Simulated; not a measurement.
Band structure of TiAu

```xyz
2
Lattice="3.2789 0.0000 0.0000 0.0000 3.2789 0.0000 0.0000 0.0000 3.2789" Properties=species:S:1:pos:R:3 pbc="T T T"
Ti    1.6395    1.6395    1.6395
Au    0.0000    0.0000    0.0000
```

Atoms are numbered in the order listed.

The conventional cell has a = 3.279 Å, b = 3.279 Å, c = 3.279 Å, α = 90.00°, β = 90.00°, γ = 90.00°. Ti (atom 1) has 8 Au at 2.84 Å as nearest neighbours. Au (atom 2) has 8 Ti at 2.84 Å as nearest neighbours.

The cell is the one relaxed in the Materials Project (mp-11259), not relaxed further here; entries there can be hypothetical.

The calculation used DFT, PBEsol, all-electron LAPW, Dirac equation with spin-orbit coupling.

Numerical set-up: a Γ-centred 10×10×10 k mesh, Fermi–Dirac smearing of 0.03 eV, basis error target 0.5 meV/atom, spin-polarised from start moments Ti1 1 μB, magnetisation along z, ending with a spin moment of 0.92 μB in the cell.

Points in fractions of the reciprocal vectors of this cell: Γ (0, 0, 0), X (0, 0.5, 0), M (0.5, 0.5, 0), R (0.5, 0.5, 0.5). The path joins them by straight lines in the order Γ–X–M–Γ–R–X–R–M; legs that retrace an earlier one aren't tabulated. Energies are in eV from the Fermi level.

(1) List the levels at M between -5 and 4 eV.

(2) List the levels at X between -5 and 4 eV.

(3) List the levels at R between -5 and 4 eV.

(4) What is the band gap?

Answers

(1) -4.79, -4.74, -3.15, -3.08, -2.03, -1.88, -0.85, -0.61, -0.13, 0.14, 0.40, 1.16, 1.70, 1.72, 1.81, 2.10, 2.20, 2.61.

(2) -4.98, -4.29, -4.28, -4.02, -3.64, -3.63, -3.61, -2.25, -2.16, -1.08, -0.25, 0.09 (×2), 0.52 (×2), 1.24, 1.68, 2.17, 2.99.

(3) -3.08, -3.07, -3.00 (×2), -2.34, -2.26, -1.78, -1.64, -1.54, -1.46, 1.77 (×2), 2.21, 2.26, 2.67, 2.67.

(4) none: bands cross the Fermi level, a metal.

The run behind this (2 atoms in its input) took 16 min (wall time) on one thread (processor not recorded). The program was a development build.
